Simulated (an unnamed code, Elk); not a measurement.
# Volume dependence in TiO2 by APW+lo

```xyz
6
Lattice="-1.8925 1.8925 4.7570 1.8925 -1.8925 4.7570 1.8925 1.8925 -4.7570" Properties=species:S:1:pos:R:3 pbc="T T T"
Ti    0.0000    0.0000    0.0000
Ti    0.0000    1.8925    2.3785
O     0.0000    0.0000    1.9656
O     0.0000    1.8925    4.3441
O     0.0000    1.8925    0.4129
O     0.0000    0.0000    7.5484
```

Atoms are numbered in the order listed.

The geometry is COD entry 9009086, unchecked; take it as a test cell.

All numbers below come from DFT, PBE, all-electron APW+lo, Dirac cores, scalar-relativistic bands (Elk 11.2.3 with local patches).

Sampling and basis: a Γ-centred 10×10×10 k mesh, Fermi–Dirac smearing of 0.0816 eV, R·Kmax = 7.5 on the mean sphere radius, lmax = 10, no spin polarisation; the unnamed code's LAPW agrees with Elk's plain run of this crystal within 0.15 eV in the gap (where the two part, Elk's levels and gaps are left out).

Sphere radii are held at Ti 1.91, O 1.43 bohr in all runs.

```tsv
run	gap on the k mesh (eV)	sphere charge Ti1 (e)	sphere charge O3 (e)
V/V(cell) = 0.94	2.31	19.266	6.690
V/V(cell) = 0.96	2.27	19.242	6.678
V/V(cell) = 0.98	2.22	19.220	6.666
V/V(cell) = 0.99	2.20	19.210	6.661
V/V(cell) = 1	2.18	19.200	6.655
V/V(cell) = 1.01	2.15	19.190	6.650
V/V(cell) = 1.02	2.13	19.180	6.645
V/V(cell) = 1.04	2.09	19.163	6.635
V/V(cell) = 1.06	?	19.146	6.625
```

Give the missing entry: row "V/V(cell) = 1.06", column "gap on the k mesh (eV)".

2.04.

Wall time of the runs with 6 atoms in the input: unnamed code, 3.2 min on 2 threads of Arm Neoverse V2. The hosts were shared, and the unnamed code was a development build.
